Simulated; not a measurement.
**Band structure of LiGa**

```
Li Ga
1.0
     0.00000    3.08450    3.08450
     3.08450    0.00000    3.08450
     3.08450    3.08450    0.00000
Li Ga
2 2
Direct
  0.00000 0.00000 0.00000
  0.25000 0.25000 0.25000
  0.50000 0.50000 0.50000
  0.75000 0.75000 0.75000
```

Atoms are numbered in the order listed.

The cell is COD entry 1540165, as deposited and not checked against the literature; nothing was relaxed.

Computed with an electronic-structure code, DFT, PBE, all-electron LAPW, scalar-relativistic.

The runs use a Γ-centred 12×12×12 k mesh, Fermi–Dirac smearing of 0.05 eV, basis error target 1 meV/atom, no spin polarisation.

Points in fractions of the reciprocal vectors of this cell: Γ (0, 0, 0), X (0.5, 0, 0.5), U (0.625, 0.25, 0.625), K (0.375, 0.375, 0.75), L (0.5, 0.5, 0.5), W (0.5, 0.25, 0.75). The path joins them by straight lines in the order Γ–X–U–K–Γ–L–W–X; legs that retrace an earlier one aren't tabulated. Energies are in eV from the Fermi level.

Q: Is there a gap?

A: none: bands cross the Fermi level, a metal.

Q: List the levels between -5 and 0.5 eV at the symmetry points.

A: 
Γ: 0.46 (×3)
X: -3.35 (×2), -0.03 (×2)
U: -4.21, -2.85, 0.08
K: -4.21, -2.85, 0.08
L: -1.06 (×2), -0.06
W: -3.88 (×2)

Time and hardware: the run behind this (4 atoms in its input) took 31 s of wall time on one thread (processor not recorded). The program was a development build.
